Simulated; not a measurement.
**Convergence of CdTe with the plane-wave cutoff**

Computed with DFT PBE, scalar-relativistic, plane waves, PAW.

```
Cd Te
1.0
     4.62467    0.00000    0.00000
    -2.31233    4.00508    0.00000
     0.00000    0.00000   10.49998
Cd Te
3 3
Direct
  0.00000 0.49363 0.66667
  0.50637 0.50637 0.00000
  0.49363 0.00000 0.33333
  0.00000 0.49712 0.16667
  0.50288 0.50288 0.50000
  0.49712 0.00000 0.83333
```

```json
{
 "Γ-centred k-mesh": "12×12×4",
 "occupation rule": "Gaussian smearing, 0.1 eV",
 "spin treatment": "unpolarised",
 "valence charge of the PAW sets": "Cd 20, Te 16"
}
```

The atoms are held and the plane-wave cutoff is swept. Energies are extrapolated to zero smearing and count from the reference run, 850 eV. The cell isn't necessarily relaxed at this level. Spin–orbit coupling is left out. Pressure is positive in compression and holds a correction for the finite cutoff (Pulay stress).

Times are rough; the reference took 2.4 min on 1 thread of Intel(R) Xeon(R) Platinum 8259CL CPU @ 2.50GHz (Skylake/Cascade Lake), with other jobs on the host, peak memory 1.8 GiB.

Problem. One run gave ΔE = 1.69 meV/atom and P = -0.19 GPa. Which plane-wave cutoff did it use, of 150, 200, 250, 300, 350, 380, 420, 460, 520, 600, 700?

Solution. 420 eV. All runs:

```tsv
cutoff (eV)	ΔE (meV/atom)	P (GPa)	largest change of a force component (eV/Å)	plane waves at Γ	wall time (s)
150	65910	-5.03	0.159	807	19
200	10255	-2.62	0.021	1273	22
250	1214	0.19	0.006	1737	27
300	91.4	-0.16	0.000	2321	33
350	4.84	-0.19	0.000	2895	43
380	2.55	-0.19	0.000	3315	51
420	1.69	-0.19	0.000	3821	78
460	0.72	-0.19	0.000	4339	58
520	0.21	-0.19	0.000	5229	68
600	0.10	-0.19	0.000	6503	86
700	0.04	-0.19	0.000	8169	110
850	0.00	-0.19	0.000	10849	140
```

This form isn't the usual stable structure of the compound.